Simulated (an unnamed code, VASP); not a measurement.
## Two plane-wave programs on AlN

Contents of INCAR:

```
SYSTEM = AlN
PREC = Accurate
ENCUT = 520
EDIFF = 1E-6
ISMEAR = 0
SIGMA = 0.1
LREAL = .False.
LASPH = .True.
NELM = 60
ALGO = Normal
ISIF = 2
LWAVE = .False.
LCHARG = .False.
GGA = PE
NBANDS = 16
```

File KPOINTS:

```
Automatic mesh
0
Gamma
  6 6 4
  0 0 0
```

Contents of POSCAR:

```
AlN
1.0
    3.4969788924      0.0000000000      0.0000000000
   -1.7484894462      3.0284725573      0.0000000000
    0.0000000000      0.0000000000      5.7461715918
Al N
2 2
Direct
    0.3333333333      0.6666666667      0.0006951203
    0.6666666667      0.3333333333      0.5006951203
    0.3333333333      0.6666666667      0.3753048797
    0.6666666667      0.3333333333      0.8753048797
```

Input for the unnamed code:

```yaml
crystal:
  lattice:
    - [3.4969788924, 0.0, 0.0]
    - [-1.7484894462, 3.0284725573, 0.0]
    - [0.0, 0.0, 5.7461715918]
  atoms:
    - { symbol: Al, position: [0.3333333333, 0.6666666667, 0.0006951203] }
    - { symbol: Al, position: [0.6666666667, 0.3333333333, 0.5006951203] }
    - { symbol: "N", position: [0.3333333333, 0.6666666667, 0.3753048797] }
    - { symbol: "N", position: [0.6666666667, 0.3333333333, 0.8753048797] }
basis:
  ecutwfc: 420
kpoints:
  mp_grid: { grid: [6, 6, 4] }
hamiltonian:
  xc: pbe
scf:
  occupations: { method: gaussian, width: 0.1 }
output:
  forces: true
  stress: true
  eigenvalues: true
```

Alike in both runs: task single point; functional PBE; k mesh 6 × 6 × 4; occupations gaussian, width 0.1 eV; no spin polarisation.

|  | VASP | unnamed code |
| --- | --- | --- |
| version | VASP 6.6.1 | unnamed code |
| potentials or method | VASP PAW PBE potentials, release 64 (Al, N) | scalar-relativistic, plane waves, PAW |
| plane-wave cutoff (eV) | 520 | 420 |
| valence electrons in the cell | 16 | 16 |

```csv
,VASP,unnamed code,unnamed code less VASP
gap on the k mesh at the Fermi level (eV),1.33,1.33,+0.004
least direct gap on the mesh (eV),1.33,1.33,+0.004
rms of the force components (eV/Å),0.096,0.096,+0.0002
```

Atom by atom the forces differ by 0.000 eV/Å (rms over components). The functional is the same, so the differences come from potentials, cutoffs and numerics.

Time and hardware:

|  | unnamed code | VASP |
| --- | --- | --- |
| wall time | 1 s | not given |
| run on | 1 thread | 1 core |
| processor | Intel Xeon Platinum 8488C (Sapphire Rapids) | Intel Xeon 6975P-C (Granite Rapids) |
| launch command | `dft run input.yaml --threads 1 --pin off --max-ram 2560MiB --backend cpu --events-out ev --progress --plain --runs-dir out` | `mpirun -np 1 vasp_std > vasp.out` |

Each run was timed once on a shared host, so it is rough. A time includes anything else that the run computed. The unnamed code was a development build. These times show the scale of the cost.
